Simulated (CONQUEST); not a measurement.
CsI:

```
Cs I
1.0
     5.52262    0.00000    0.00000
     0.00000    5.52262    0.00000
     0.00000    0.00000    7.81016
Cs I
2 2
Direct
  0.00000 0.00000 0.00000
  0.50000 0.50000 0.50000
  0.00000 0.00000 0.50000
  0.50000 0.50000 0.00000
```

The cell comes from a database or a generator and needn't be the stable form of this composition.

```yaml
Program: CONQUEST 1.3
Task: single point
Functional: PBE
Potentials_or_basis: PseudoDojo NC PBE, DZP, grid cutoff 120 Ha
k_mesh: 5 × 5 × 4
Occupations: fermi-dirac, width 0.05 eV
Spin: no spin polarisation
```

On this cell: pressure 0.1 GPa; largest force zero by symmetry; band gap on the k mesh 3.93 eV.

The same run follows on a disturbed copy (atoms moved at random, drawn with an rms of 0.05 Å):

```xyz
4
Lattice="5.5226 0.0000 0.0000 0.0000 5.5226 0.0000 0.0000 0.0000 7.8102" Properties=species:S:1:pos:R:3 pbc="T T T"
Cs    2.7040    2.7632    3.9110
Cs    5.4653    0.0019    0.0060
I     2.7409    2.8109    0.0196
I     5.5022    0.0495    3.9246
```

Q: What changes?

A: The energy moves by +0.8 meV/atom; pressure 0.1 GPa; largest force 0.055 eV/Å; band gap on the k mesh 3.93 eV.

Forces in eV/Å, atoms in the order of the input:
```
Cs   0.032  0.042  0.012
Cs   0.032  0.042  0.012
I   -0.029 -0.042 -0.020
I   -0.029 -0.042 -0.020
```

The forces don't sum to zero, so they hold noise of the program's grid.

Caveats: the box holds several primitive cells, so bands are folded and the points are those of the box's own zone; spin-orbit coupling is left out, which moves the levels of the heavy elements; an odd mesh through Γ misses points on the zone boundary, where band edges often lie; the basis of atomic orbitals isn't converged, which shifts pressures, moduli and gaps.

Of two timed runs behind this (PBE single point), the shorter needed 47 s of wall time and the longer 48 s, on one thread of AMD EPYC 9R45 (Zen 5). Launch command: `Conquest`. The hosts were shared with other jobs.
